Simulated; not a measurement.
Runs of the program on BaLiF3. It takes space group Pm-3m (No. 221, cubic). Conventional cell: a = 3.989 Å, b = 3.989 Å, c = 3.989 Å, α = 90.00°, β = 90.00°, γ = 90.00°. Ba (site symmetry m-3m) has 12 F at 2.82 Å as nearest neighbours. Around F (site symmetry 4/mmm) lie 2 Li at 1.99 Å. Li (site symmetry m-3m) is surrounded by 6 F at 1.99 Å. The cell comes from a database or a generator and needn't be the stable form of this composition.

```csv
task,level,cell,k mesh,cutoff (eV),smearing,points for each segment of the path,gap on the mesh (eV),pressure (GPa),relaxed volume (Å³/atom)
Born charges and dielectric tensor,PBE,as given,6 × 6 × 6,420,fixed,-,6.73,-,-
relaxation of cell and atoms,PBEsol,relaxed,7 × 7 × 7,420,fermi-dirac 0.05 eV,-,6.62,0.0,12.41
band structure,LDA,as given,7 × 7 × 7,420,fermi-dirac 0.05 eV,14,6.57,-6.0,-
phonons,PBE,as given,6 × 6 × 6,420,fixed,-,6.73,-,-
band structure,r2SCAN,as given,7 × 7 × 7,500,fermi-dirac 0.05 eV,14,7.39,(a),-
relaxation of cell and atoms,r2SCAN,relaxed,7 × 7 × 7,500,fermi-dirac 0.05 eV,-,7.40,0.0,12.63
band structure,PBEsol,as given,7 × 7 × 7,420,fermi-dirac 0.05 eV,14,6.59,(b),-
band structure,PBE,as given,7 × 7 × 7,420,fermi-dirac 0.05 eV,14,6.73,2.6,-
relaxation of cell and atoms,LDA,relaxed,7 × 7 × 7,420,fermi-dirac 0.05 eV,-,6.67,0.0,11.75
```

Alike in all rows: potentials or basis built-in PAW; no spin polarisation.

**Question.** Estimate the missing entries.

**Answer.** (a) -0.4; (b) -1.7.

Caveats: spin-orbit coupling is left out, which moves the levels of the heavy elements; the PAW data sets come from PBE, with cores solved anew for the run's functional, which leaves a small shift of forces and pressure (some runs); odd divisions of the mesh miss points on the zone boundary, where band edges often lie, so the gap on the mesh can be too wide (some runs); the plane-wave basis is chosen anew once the cell has moved, so the energies of steps on either side of that aren't comparable (some runs).

A k mesh can miss the band edges, and the runs leave out spin-orbit coupling on Ba.

Cost: 9 timed runs behind this needed 8.3 s to 1.8 min of wall time each (median 23 s), on 2 threads of Intel Xeon at 2.5 GHz (Skylake/Cascade Lake). Of these: PBE band structure (5 atoms), 8.3 s; PBEsol band structure (5 atoms), 8.6 s; r2SCAN band structure (5 atoms), 18 s; PBEsol cell relaxation (5 atoms), 23 s; LDA cell relaxation (5 atoms), 28 s; PBE phonon run, 1.8 min. Launch command: `dft run input.yaml --threads 2 --pin off --max-ram 5632MiB --backend cpu --events-out ev --progress --plain --runs-dir out`. This isn't a like-for-like benchmark. The hosts were shared with other jobs. The program was a development build.
